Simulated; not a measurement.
# CdGa2Se4: the cell at several levels of theory

How does the equilibrium cell of the published phase of CdGa2Se4 (I-4) depend on the functional? It is relaxed with PBE and r2SCAN.

The runs shown are made with an electronic-structure code. PAW datasets, plane waves, zero pressure. (Simulation; spin polarisation is off.)

**1. Starting point**

It is tetragonal, I-4 (No. 82); conventional cell a = 5.743 Å, c = 10.730 Å, 25.28 Å³ an atom. Near Cd stand 4 Se at 2.50 Å; near Ga stand 4 Se at 2.37 Å; near Ga stand 4 Se at 2.43 Å; near Se stand 2 Ga at 2.37–2.43 Å and 1 Cd at 2.50 Å.

Structure file:

```cif
data_structure
_symmetry_space_group_name_H-M 'I-4'
_symmetry_Int_Tables_number 82
_cell_length_a 5.7430
_cell_length_b 5.7430
_cell_length_c 10.7300
_cell_angle_alpha 90.000
_cell_angle_beta 90.000
_cell_angle_gamma 90.000
_cell_volume 353.90
loop_
_atom_site_label
_atom_site_type_symbol
_atom_site_symmetry_multiplicity
_atom_site_Wyckoff_symbol
_atom_site_fract_x
_atom_site_fract_y
_atom_site_fract_z
_atom_site_occupancy
Cd1 Cd 2 a 0.00000 0.00000 0.00000 1
Ga1 Ga 2 c 0.00000 0.50000 0.25000 1
Ga2 Ga 2 b 0.50000 0.50000 0.00000 1
Se1 Se 8 g 0.25000 0.26000 0.13000 1
```

**2. Relaxing with PBE**

Contents of input.yaml:

```yaml
crystal:
  lattice:
    - [-2.8715, 2.8715, 5.365]
    - [2.8715, -2.8715, 5.365]
    - [2.8715, 2.8715, -5.365]
  atoms:
    - { symbol: Cd, position: [0.0, 0.0, 0.0] }
    - { symbol: Ga, position: [0.75, 0.25, 0.5] }
    - { symbol: Ga, position: [0.5, 0.5, 0.0] }
    - { symbol: Se, position: [0.39, 0.38, 0.51] }
    - { symbol: Se, position: [0.62, 0.13, 0.01] }
    - { symbol: Se, position: [0.87, 0.88, 0.49] }
    - { symbol: Se, position: [0.12, 0.61, 0.99] }
kpoints:
  mp_grid: { grid: [6, 6, 6] }
hamiltonian:
  xc: pbe
scf:
  occupations: { method: fermi_dirac, width: 0.02 }
relax:
  f_tol: 0.005
  cell: {}
```

The run is started by

```console
dft run input.yaml --threads 1 --pin off --max-ram 29491MiB --backend cpu --events-out ev --progress --plain --runs-dir out
```

The log of the run:

```text
Engine: dft, x86_64-unknown-linux-gnu
Pseudopotentials: kind: paw
Pseudopotential: Cd, paw, valence charge 20, recommended cutoff 420 eV (normal), Cd.paw
Pseudopotential: Ga, paw, valence charge 13, recommended cutoff 420 eV (normal), Ga.paw
Pseudopotential: Se, paw, valence charge 16, recommended cutoff 420 eV (normal), Se.paw
Functional definition: PBE
  parameter kappa = 0.804
  parameter beta = 0.06672455060314922
  exchange = pbe_x(kappa = kappa, mu = beta*pi^2/3)
  correlation = pbe_c(beta = beta)
Crystal: 7 atoms, lattice volume = 176.949 Å³
Basis set: ecut = 420 eV, 3457 PW (Γ), exchange–correlation on 90×90×90 points (8 copies of the dense FFT grid, shifted against one another)
Bands: 66, of which v1, the nominal top of the filled ones, is band 55 counted from 1 (54 counted from 0)
Symmetry: 4 space group operations
Space group: I-4 (ITA 82), of the structure as read, at distance tolerance 5.6e-5 Å
k-points: 36 of 216 (time reversal used)
Non-local potential: Cd, projectors of the file, l = 0: 3, l = 1: 2, l = 2: 2, l = 3: 1
Non-local potential: Ga, projectors of the file, l = 0: 2, l = 1: 2, l = 2: 3, l = 3: 1
Non-local potential: Se, projectors of the file, l = 0: 2, l = 1: 2, l = 2: 3, l = 3: 1
PAW form: soft (Blöchl's): semilocal exchange-correlation on the pseudo side does not see the compensation charge
PAW one-centre angular grid: Cd, 590 points (default); XC on 64 Gauss nodes
PAW one-centre angular grid: Ga, 590 points (default); XC on 64 Gauss nodes
PAW one-centre angular grid: Se, 590 points (default); XC on 64 Gauss nodes
Initial density: superposition of atomic densities (neutral atoms: chi_scale 0, normalization atom), corrected by the library's trained network
Initial wavefunctions: pseudopotential atomic-orbital guess
Functional: x = pbe(κ = 0.804, μ = 0.2195149727645171), c = pbe(β = 0.06672455060314922)
SCF iter   1: F=—  HF=-37700.563145 eV  |F-HF|=—  |Δ(HF+E_count)|=         —  Δρ=6.62e-4  dr2=6.78e-4  ethr=1.77e-3  ⟨swp⟩=6.0  Hψ=8213  notcnv=0  defer=6
preconditioner: auto → Resta (q_TF=auto, 2.520 Å⁻¹)  ε∞=3.5  [insulator: Δε(μ)=1.442 eV  Ē_g=13.864 eV  σ=0.020 eV  W_gap=1.00  n_scr=60 (ndim 8)  ℏωp=22.0 eV  f_vac=0.145  D(μ)=0.00/eV (n_scr^D=0)  ε∞_Penn≈3.5]
SCF iter   2: F=—  HF=-37700.565563 eV  |F-HF|=—  |Δ(HF+E_count)|=   2.42e-3  Δρ=3.63e-4  dr2=1.47e-4  ethr=6.16e-7  ⟨swp⟩=3.0  Hψ=4905  notcnv=0  defer=82
SCF iter   3: F=—  HF=-37700.565708 eV  |F-HF|=—  |Δ(HF+E_count)|=   1.45e-4  Δρ=1.56e-4  dr2=3.43e-5  ethr=1.33e-7  ⟨swp⟩=2.0  Hψ=3339  notcnv=0  defer=82
SCF iter   4: F=—  HF=-37700.565786 eV  |F-HF|=—  |Δ(HF+E_count)|=   7.85e-5  Δρ=4.62e-5  dr2=5.39e-6  ethr=3.12e-8  ⟨swp⟩=2.0  Hψ=3339  notcnv=0  defer=82
SCF iter   5: F=—  HF=-37700.565790 eV  |F-HF|=—  |Δ(HF+E_count)|=   3.59e-6  Δρ=2.22e-5  dr2=1.06e-6  ethr=4.90e-9  ⟨swp⟩=2.0  Hψ=3339  notcnv=0  defer=82
SCF iter   6: F=—  HF=-37700.565791 eV  |F-HF|=—  |Δ(HF+E_count)|=   8.61e-7  Δρ=1.04e-5  dr2=1.71e-7  ethr=9.66e-10  ⟨swp⟩=2.0  Hψ=3339  notcnv=0  defer=82
SCF iter   7: F=-37700.565791 eV  HF=-37700.565791 eV  |F-HF|=1.68e-8  |Δ(HF+E_count)|=   1.02e-7  Δρ=2.49e-6  dr2=1.14e-8  ethr=9.09e-11  ⟨swp⟩=4.0  Hψ=8440  notcnv=0
SCF 1 converged in 7 iterations: F = -37700.565791 eV  dr2 = 1.14e-8
relax step   1: F+E_penalty+E_count = -37700.56579098 eV  Δ(F+E_penalty+E_count) = +0.000e0 eV  max|allowed force component| = 1.223e0 eV/Å  Δτ_max = 0.0000 Å  P = +6.596 GPa  Ω = 176.949 Å³  (7 SCF iters, dr2 threshold 1.00e-7 eV, accepted)
Crystal: 7 atoms, lattice volume = 188.406 Å³
Basis set: ecut = 420 eV, 3691 PW (Γ), exchange–correlation on 90×90×90 points (8 copies of the dense FFT grid, shifted against one another)
Initial density: handed on by an earlier stage of this run
Initial wavefunctions: those handed on with the density
iter 1 solved again at ethr=1.97e-4 eV; its pass at ethr=3.10e-3 eV (dr2=2.17e-1 eV) is discarded
SCF iter   1: F=—  HF=-37701.256151 eV  |F-HF|=—  |Δ(HF+E_count)|=         —  Δρ=1.25e-2  dr2=2.24e-1  ethr=1.97e-4  ⟨swp⟩=1.8  Hψ=10744  notcnv=0
preconditioner: auto → Resta (q_TF=auto, 2.494 Å⁻¹)  ε∞=3.5  [insulator: Δε(μ)=1.268 eV  Ē_g=13.377 eV  σ=0.020 eV  W_gap=1.00  n_scr=60 (ndim 8)  ℏωp=21.3 eV  f_vac=0.149  D(μ)=0.00/eV (n_scr^D=0)  ε∞_Penn≈3.5]
SCF iter   2: F=—  HF=-37701.187958 eV  |F-HF|=—  |Δ(HF+E_count)|=   6.82e-2  Δρ=5.71e-3  dr2=4.34e-2  ethr=1.97e-4  ⟨swp⟩=3.0  Hψ=3503  notcnv=0
SCF iter   3: F=—  HF=-37701.179246 eV  |F-HF|=—  |Δ(HF+E_count)|=   8.71e-3  Δρ=1.07e-3  dr2=2.36e-3  ethr=3.95e-5  ⟨swp⟩=3.1  Hψ=4718  notcnv=0
SCF iter   4: F=—  HF=-37701.180604 eV  |F-HF|=—  |Δ(HF+E_count)|=   1.36e-3  Δρ=5.42e-4  dr2=5.15e-4  ethr=2.14e-6  ⟨swp⟩=2.1  Hψ=4752  notcnv=0
SCF iter   5: F=—  HF=-37701.180365 eV  |F-HF|=—  |Δ(HF+E_count)|=   2.38e-4  Δρ=1.71e-4  dr2=5.51e-5  ethr=4.68e-7  ⟨swp⟩=2.2  Hψ=4229  notcnv=0
SCF iter   6: F=—  HF=-37701.180393 eV  |F-HF|=—  |Δ(HF+E_count)|=   2.82e-5  Δρ=6.80e-5  dr2=1.23e-5  ethr=5.01e-8  ⟨swp⟩=2.0  Hψ=3838  notcnv=0
SCF iter   7: F=—  HF=-37701.180407 eV  |F-HF|=—  |Δ(HF+E_count)|=   1.39e-5  Δρ=2.10e-5  dr2=9.50e-7  ethr=1.12e-8  ⟨swp⟩=2.2  Hψ=4098  notcnv=0
SCF iter   8: F=-37701.180408 eV  HF=-37701.180408 eV  |F-HF|=4.58e-8  |Δ(HF+E_count)|=   1.21e-6  Δρ=6.57e-6  dr2=8.84e-8  ethr=6.36e-10  ⟨swp⟩=4.0  Hψ=8341  notcnv=0
SCF 2 converged in 8 iterations: F = -37701.180408 eV  dr2 = 8.84e-8
relax step   2: F+E_penalty+E_count = -37701.18040844 eV  Δ(F+E_penalty+E_count) = -6.146e-1 eV  max|allowed force component| = 2.238e-1 eV/Å  Δτ_max = 0.1773 Å  P = +0.057 GPa  Ω = 188.406 Å³  energy of the carried Pulay correction = -2.099e-3 eV  (8 SCF iters, dr2 threshold 7.00e-7 eV, accepted)
Crystal: 7 atoms, lattice volume = 190.231 Å³
Basis set: ecut = 420 eV, 3715 PW (Γ), exchange–correlation on 90×90×90 points (8 copies of the dense FFT grid, shifted against one another)
iter 1 solved again at ethr=1.00e-5 eV; its pass at ethr=3.10e-3 eV (dr2=1.10e-2 eV) is discarded
SCF iter   1: F=—  HF=-37701.199192 eV  |F-HF|=—  |Δ(HF+E_count)|=         —  Δρ=2.43e-3  dr2=1.07e-2  ethr=1.00e-5  ⟨swp⟩=2.2  Hψ=10421  notcnv=0
preconditioner: auto → Resta (q_TF=auto, 2.490 Å⁻¹)  ε∞=3.5  [insulator: Δε(μ)=1.349 eV  Ē_g=13.364 eV  σ=0.020 eV  W_gap=1.00  n_scr=60 (ndim 8)  ℏωp=21.2 eV  f_vac=0.148  D(μ)=0.00/eV (n_scr^D=0)  ε∞_Penn≈3.5]
SCF iter   2: F=—  HF=-37701.196010 eV  |F-HF|=—  |Δ(HF+E_count)|=   3.18e-3  Δρ=1.09e-3  dr2=1.87e-3  ethr=9.72e-6  ⟨swp⟩=2.0  Hψ=3146  notcnv=0
SCF iter   3: F=—  HF=-37701.195595 eV  |F-HF|=—  |Δ(HF+E_count)|=   4.15e-4  Δρ=2.23e-4  dr2=9.88e-5  ethr=1.70e-6  ⟨swp⟩=2.0  Hψ=4609  notcnv=0
SCF iter   4: F=—  HF=-37701.195692 eV  |F-HF|=—  |Δ(HF+E_count)|=   9.70e-5  Δρ=1.08e-4  dr2=2.34e-5  ethr=8.98e-8  ⟨swp⟩=2.0  Hψ=4333  notcnv=0
SCF iter   5: F=—  HF=-37701.195696 eV  |F-HF|=—  |Δ(HF+E_count)|=   3.48e-6  Δρ=3.49e-5  dr2=2.36e-6  ethr=2.13e-8  ⟨swp⟩=2.0  Hψ=3492  notcnv=0
SCF iter   6: F=-37701.195696 eV  HF=-37701.195696 eV  |F-HF|=3.68e-7  |Δ(HF+E_count)|=   4.28e-8  Δρ=1.55e-5  dr2=5.24e-7  ethr=6.36e-10  ⟨swp⟩=5.0  Hψ=9512  notcnv=0
SCF 3 converged in 6 iterations: F = -37701.195696 eV  dr2 = 5.24e-7
relax step   3: F+E_penalty+E_count = -37701.19569607 eV  Δ(F+E_penalty+E_count) = -1.529e-2 eV  max|allowed force component| = 2.209e-2 eV/Å  Δτ_max = 0.0340 Å  P = -0.175 GPa  Ω = 190.231 Å³  energy of the carried Pulay correction = -2.422e-3 eV  (6 SCF iters, dr2 threshold 7.00e-7 eV, accepted)
Crystal: 7 atoms, lattice volume = 189.218 Å³
iter 1 solved again at ethr=7.58e-7 eV; its pass at ethr=3.10e-3 eV (dr2=8.34e-4 eV) is discarded
SCF iter   1: F=—  HF=-37701.197026 eV  |F-HF|=—  |Δ(HF+E_count)|=         —  Δρ=5.98e-4  dr2=7.62e-4  ethr=7.58e-7  ⟨swp⟩=2.3  Hψ=9797  notcnv=0
preconditioner: auto → Resta (q_TF=auto, 2.492 Å⁻¹)  ε∞=3.5  [insulator: Δε(μ)=1.335 eV  Ē_g=13.391 eV  σ=0.020 eV  W_gap=1.00  n_scr=60 (ndim 8)  ℏωp=21.3 eV  f_vac=0.142  D(μ)=0.00/eV (n_scr^D=0)  ε∞_Penn≈3.5]
SCF iter   2: F=—  HF=-37701.196806 eV  |F-HF|=—  |Δ(HF+E_count)|=   2.20e-4  Δρ=2.76e-4  dr2=1.32e-4  ethr=6.93e-7  ⟨swp⟩=2.0  Hψ=2756  notcnv=0
SCF iter   3: F=—  HF=-37701.196779 eV  |F-HF|=—  |Δ(HF+E_count)|=   2.77e-5  Δρ=6.58e-5  dr2=7.75e-6  ethr=1.20e-7  ⟨swp⟩=2.0  Hψ=4212  notcnv=0
SCF iter   4: F=—  HF=-37701.196807 eV  |F-HF|=—  |Δ(HF+E_count)|=   2.86e-5  Δρ=3.54e-5  dr2=2.32e-6  ethr=7.05e-9  ⟨swp⟩=2.0  Hψ=3492  notcnv=0
SCF iter   5: F=—  HF=-37701.196808 eV  |F-HF|=—  |Δ(HF+E_count)|=   4.23e-7  Δρ=1.18e-5  dr2=3.47e-7  ethr=2.11e-9  ⟨swp⟩=2.0  Hψ=3492  notcnv=0
SCF iter   6: F=-37701.196808 eV  HF=-37701.196808 eV  |F-HF|=3.74e-8  |Δ(HF+E_count)|=   9.08e-8  Δρ=3.78e-6  dr2=4.40e-8  ethr=7.54e-11  ⟨swp⟩=5.0  Hψ=8711  notcnv=0
SCF 4 converged in 6 iterations: F = -37701.196808 eV  dr2 = 4.40e-8
relax step   4: F+E_penalty+E_count = -37701.19680782 eV  Δ(F+E_penalty+E_count) = -1.112e-3 eV  max|allowed force component| = 6.613e-3 eV/Å  Δτ_max = 0.0075 Å  P = -0.034 GPa  Ω = 189.218 Å³  energy of the carried Pulay correction = -2.243e-3 eV  (6 SCF iters, dr2 threshold 8.30e-8 eV, accepted)
Crystal: 7 atoms, lattice volume = 189.025 Å³
iter 1 solved again at ethr=1.87e-8 eV; its pass at ethr=3.10e-3 eV (dr2=2.06e-5 eV) is discarded
SCF iter   1: F=—  HF=-37701.196837 eV  |F-HF|=—  |Δ(HF+E_count)|=         —  Δρ=9.44e-5  dr2=1.86e-5  ethr=1.87e-8  ⟨swp⟩=2.0  Hψ=9075  notcnv=0
preconditioner: auto → Resta (q_TF=auto, 2.493 Å⁻¹)  ε∞=3.5  [insulator: Δε(μ)=1.341 eV  Ē_g=13.389 eV  σ=0.020 eV  W_gap=1.00  n_scr=60 (ndim 8)  ℏωp=21.3 eV  f_vac=0.142  D(μ)=0.00/eV (n_scr^D=0)  ε∞_Penn≈3.5]
SCF iter   2: F=—  HF=-37701.196813 eV  |F-HF|=—  |Δ(HF+E_count)|=   2.41e-5  Δρ=4.53e-5  dr2=3.73e-6  ethr=1.69e-8  ⟨swp⟩=2.0  Hψ=2736  notcnv=0
SCF iter   3: F=—  HF=-37701.196876 eV  |F-HF|=—  |Δ(HF+E_count)|=   6.29e-5  Δρ=1.14e-5  dr2=2.68e-7  ethr=3.39e-9  ⟨swp⟩=2.0  Hψ=4212  notcnv=0
SCF iter   4: F=—  HF=-37701.196876 eV  |F-HF|=—  |Δ(HF+E_count)|=   4.90e-8  Δρ=6.36e-6  dr2=8.09e-8  ethr=2.44e-10  ⟨swp⟩=2.0  Hψ=3492  notcnv=0
SCF iter   5: F=—  HF=-37701.196876 eV  |F-HF|=—  |Δ(HF+E_count)|=   2.97e-8  Δρ=2.63e-6  dr2=1.77e-8  ethr=7.36e-11  ⟨swp⟩=2.0  Hψ=3492  notcnv=0
SCF iter   6: F=-37701.196876 eV  HF=-37701.196876 eV  |F-HF|=2.00e-9  |Δ(HF+E_count)|=   9.42e-9  Δρ=8.09e-7  dr2=1.93e-9  ethr=2.48e-12  ⟨swp⟩=3.0  Hψ=10796  notcnv=0
SCF 5 converged in 6 iterations: F = -37701.196876 eV  dr2 = 1.93e-9
relax step   5: F+E_penalty+E_count = -37701.19687577 eV  Δ(F+E_penalty+E_count) = -6.795e-5 eV  max|allowed force component| = 4.303e-4 eV/Å  Δτ_max = 0.0012 Å  P = -0.000 GPa  Ω = 189.025 Å³  energy of the carried Pulay correction = -2.209e-3 eV  (6 SCF iters, dr2 threshold 2.73e-9 eV, accepted)
Basis set: ecut = 420 eV, 3715 PW (Γ), exchange–correlation on 96×96×96 points (8 copies of the dense FFT grid, shifted against one another)
Initial wavefunctions: pseudopotential atomic-orbital guess (no wavefunctions were taken with the density)
iter 1 solved again at ethr=1.98e-7 eV; its pass at ethr=3.10e-3 eV (dr2=2.18e-4 eV) is discarded
SCF iter   1: F=—  HF=-37701.157180 eV  |F-HF|=—  |Δ(HF+E_count)|=         —  Δρ=8.97e-4  dr2=5.86e-5  ethr=1.98e-7  ⟨swp⟩=3.0  Hψ=13935  notcnv=0
preconditioner: auto → Resta (q_TF=auto, 2.493 Å⁻¹)  ε∞=3.5  [insulator: Δε(μ)=1.347 eV  Ē_g=13.393 eV  σ=0.020 eV  W_gap=1.00  n_scr=60 (ndim 8)  ℏωp=21.3 eV  f_vac=0.142  D(μ)=0.00/eV (n_scr^D=0)  ε∞_Penn≈3.5]
SCF iter   2: F=—  HF=-37701.188152 eV  |F-HF|=—  |Δ(HF+E_count)|=   3.10e-2  Δρ=4.53e-4  dr2=1.04e-5  ethr=5.33e-8  ⟨swp⟩=2.0  Hψ=3527  notcnv=0
SCF iter   3: F=—  HF=-37701.197970 eV  |F-HF|=—  |Δ(HF+E_count)|=   9.82e-3  Δρ=1.33e-4  dr2=1.81e-6  ethr=9.48e-9  ⟨swp⟩=3.0  Hψ=4972  notcnv=0
SCF iter   4: F=—  HF=-37701.198859 eV  |F-HF|=—  |Δ(HF+E_count)|=   8.89e-4  Δρ=2.63e-5  dr2=4.43e-7  ethr=1.65e-9  ⟨swp⟩=2.0  Hψ=4212  notcnv=0
SCF iter   5: F=—  HF=-37701.198885 eV  |F-HF|=—  |Δ(HF+E_count)|=   2.54e-5  Δρ=6.34e-6  dr2=8.81e-8  ethr=4.03e-10  ⟨swp⟩=2.0  Hψ=3492  notcnv=0
SCF iter   6: F=—  HF=-37701.198886 eV  |F-HF|=—  |Δ(HF+E_count)|=   1.00e-6  Δρ=2.29e-6  dr2=1.89e-8  ethr=8.01e-11  ⟨swp⟩=2.0  Hψ=3492  notcnv=0
SCF iter   7: F=—  HF=-37701.198886 eV  |F-HF|=—  |Δ(HF+E_count)|=   2.71e-8  Δρ=7.24e-7  dr2=1.54e-9  ethr=1.72e-11  ⟨swp⟩=2.0  Hψ=3492  notcnv=0
SCF iter   8: F=-37701.198886 eV  HF=-37701.198886 eV  |F-HF|=1.02e-10  |Δ(HF+E_count)|=   6.05e-9  Δρ=1.68e-7  dr2=4.33e-11  ethr=1.00e-12  ⟨swp⟩=3.0  Hψ=9614  notcnv=0
SCF 6 converged in 8 iterations: F = -37701.198886 eV  dr2 = 4.33e-11
relax step   6: F+E_penalty+E_count = -37701.19888578 eV  Δ(F+E_penalty+E_count) = -2.010e-3 eV  max|allowed force component| = 4.622e-4 eV/Å  Δτ_max = 0.0000 Å  P = -0.005 GPa  Ω = 189.025 Å³  stress off target by 7.57e-3 GPa  SCF on the basis re-selected at this cell (its energy is not comparable with the rows above)  (8 SCF iters)
basis re-selected at this cell: Δ(F+E_penalty+E_count) = -2.010e-3 eV, ΔP = -0.005 GPa vs the last step (what re-selecting the basis moved, of the pressure what is left beyond the Pulay correction that the steps carried, after the strain that the cell walked since its last selection, with what the two solves' SCF thresholds leave and, on support functions, any second-order correction that the steps lacked; it is no measure of the basis error at this ecutwfc). The dense FFT grid was sized anew with the basis: this SCF ran on 48×48×48 points, the steps before it on 45×45×45, so part of this shift can come from that change (see relax.cell in the input reference). This SCF's stress stands 7.57e-3 GPa from its target on what of the cell is left free (relax.cell.stress_tol is 5.00e-2 GPa) and its largest allowed force component is 4.62e-4 eV/Å (relax.f_tol is 5.00e-3 eV/Å): within both
SCF converged after 8 iterations
Free energy (F): -37701.198886 eV
Harris-Foulkes:  -37701.198886 eV  (|F-HF|=1.02e-10)
Internal energy: -37701.198886 eV  (E = F + TS)
E sigma→0 (E₀):  -37701.198886 eV
Fermi energy:    6.764230 eV
--- Per-component energies (eV) ---
  E_band       = -2285.039925
  E_kinetic    = 1206.650087
  E_local      = -18641.949737  (includes V_loc(G=0)·N_el)
  E_nonlocal   = -1496.994700
  E_hartree    = 8933.747911
  E_xc         = -729.176017
  E_vxc        = -726.874557  (∫ρ·V_xc dr)
  E_paw        = -15709.953779  (= ΣΔE_a)
  E_vpaw       = -493.363952  (= ΣTr[D̂ρ^β])
  E_aug_tail   = -0.002608  (compensation charges beyond the density's cutoff)
  E_ewald      = -11263.520043
  E_smearing   = -0.000000  (= −TS)
  E_closure    = 0.000000  (closes the sum)
  Σ components = -37701.198886   (vs F -37701.198886, Δ=0.00e0)
--- Forces (eV/Å), atoms counted from 1 ---
  atom   1  Cd     0.00000000    -0.00000000    -0.00000000
  atom   2  Ga     0.00000000    -0.00000000     0.00000000
  atom   3  Ga     0.00000000     0.00000000    -0.00000000
  atom   4  Se    -0.00046225    -0.00010212    -0.00039332
  atom   5  Se    -0.00010212     0.00046225     0.00039332
  atom   6  Se     0.00046225     0.00010212    -0.00039332
  atom   7  Se     0.00010212    -0.00046225     0.00039332
  max |Σ_I F_I| component: 2.13e-17 eV/Å
--- Stress (GPa, compression-positive) ---
       -0.007566       0.000000      -0.000000
       -0.000000      -0.007566       0.000000
       -0.000000       0.000000      -0.001177
  P = ⅓ Tr σ = -0.0054 GPa (-0.054 kbar)
--- Relaxed structure (5 steps of the walk, 5 accepted, 1 SCFs on fresh bases) ---
  F+E_penalty+E_count = -37701.19888578 eV   max|allowed force component| = 4.622e-4 eV/Å   (the final SCF, on the basis selected at the relaxed cell)
  cell:  # Å, volume = 189.0252 Å³
    - [-2.9340542838527304, 2.9340542838527304, 5.489380931285247]
    - [2.9340542838527304, -2.9340542838527304, 5.489380931285247]
    - [2.9340542838527304, 2.9340542838527304, -5.489380931285247]
  atoms:
    - { symbol: Cd, position: [-2.999017031128619e-19, -5.345366350952302e-19, -3.2633134218239973e-19] }
    - { symbol: Ga, position: [0.75, 0.25000000000000006, 0.5] }
    - { symbol: Ga, position: [0.5, 0.5, -3.2633134218240113e-19] }
    - { symbol: Se, position: [0.399509308430982, 0.4103151890555433, 0.5341415942779315] }
    - { symbol: Se, position: [0.5896848109444566, 0.12382640522238816, -0.01080588062456142] }
    - { symbol: Se, position: [0.876173594777612, 0.8653677141530506, 0.4658584057220685] }
    - { symbol: Se, position: [0.1346322858469495, 0.6004906915690177, 1.010805880624561] }
```

It took 2.9 min on 1 thread of AMD EPYC 7R13 (Zen 3), shared host; peak memory 0.8 GiB.

The steps:

```
step  energy change (meV/atom)  largest force (eV/Å)  pressure (GPa)  volume (Å³/atom)
   1                       0.0                1.2234            6.60            25.278
   2                     -87.8                0.2238            0.06            26.915
   3                     -90.0                0.0221           -0.17            27.176
   4                     -90.1                0.0066           -0.03            27.031
   5                     -90.2                0.0004            0.00            27.004
   6                     -90.4                0.0005           -0.01            27.004
```

Step 6 solves the same cell on a plane-wave basis chosen anew, so the energy can jump there without a move.

The table lists every geometry solved, with passes on a fresh basis, whose energies don't compare exactly with the rows above.

```
                       before   after   change
                a (Å)   5.743   5.868  +2.18 %
                c (Å)  10.730  10.979  +2.32 %
     volume (Å³/atom)  25.278  27.004  +6.82 %
shortest distance (Å)   2.370   2.455  +3.58 %
          space group     I-4     I-4     same
```

(Continued in part 2 of 2.)
